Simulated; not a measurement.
**HF: what symmetry allows forces and stress to be**

```yaml
crystal:
  lattice:
    - [1.73864, -2.30444, 0.02232]
    - [1.73864, 2.30444, -0.02232]
    - [0.00000, -0.05181, 5.30852]
  atoms:
    - { symbol: H, position: [0.55240, 0.44760, 0.46149] }
    - { symbol: H, position: [0.44041, 0.55959, 0.94953] }
    - { symbol: F, position: [0.75002, 0.24998, 0.38364] }
    - { symbol: F, position: [0.25716, 0.74284, 0.88134] }
```

The calculation used DFT PBE, scalar-relativistic, plane waves, PAW.

Settings: cutoff 420 eV, Γ-centred mesh 8×8×6 on the computed 4-atom cell, Gaussian smearing of 0.02 eV; no spin polarisation.

This distorted cell has space group Cm, with 2 operations.

Task: Without a calculation: in which directions can each atom feel a force?

Result: A force must be left unchanged by every operation that keeps its atom in place, so it lies in the space that those operations leave fixed. Atoms that the group maps onto each other feel forces of one size.
```tsv
atom	site symmetry	operations at the site	equivalent to atom	allowed force (Cartesian)
H1	m	2	1	in the plane normal to (1.00, 0.00, 0.00)
H2	m	2	2	in the plane normal to (1.00, 0.00, 0.00)
F3	m	2	3	in the plane normal to (1.00, 0.00, 0.00)
F4	m	2	4	in the plane normal to (1.00, 0.00, 0.00)
```

That leaves 8 independent force components of 12, tied by 2 conditions that the forces sum to zero, so 6 remain. A relaxation in this cell that keeps the symmetry moves the atoms in these directions alone.

Task: And the stress tensor?

Result: It must be invariant under the point group, which leaves 4 independent components: xz, xy vanish.

Task: Do the computed values obey this?

Result: Yes. Forces (eV/Å):
```
H1   0.000 -1.837 -0.930
H2   0.000 -0.864  0.374
F3   0.000  1.901  0.921
F4   0.000  0.800 -0.365
```

Stress (GPa, compression positive, xx yy zz yz xz xy): -0.93 -4.35 -0.32 -4.14 0.00 0.00. The program imposes the same operations on density, forces and stress, so this confirms the analysis and is no independent test of the calculation.

The cell holds molecules, and where no dispersion correction was added their binding is poorly described.

The PBE single point behind this (4 atoms in its input) took 9.4 s (wall time) on one thread (processor not recorded). Launch command: `dft run input.yaml --threads 1 --pin off --max-ram 1331MiB --backend cpu --events-out ev --progress --plain --runs-dir out`. The program was a development build.
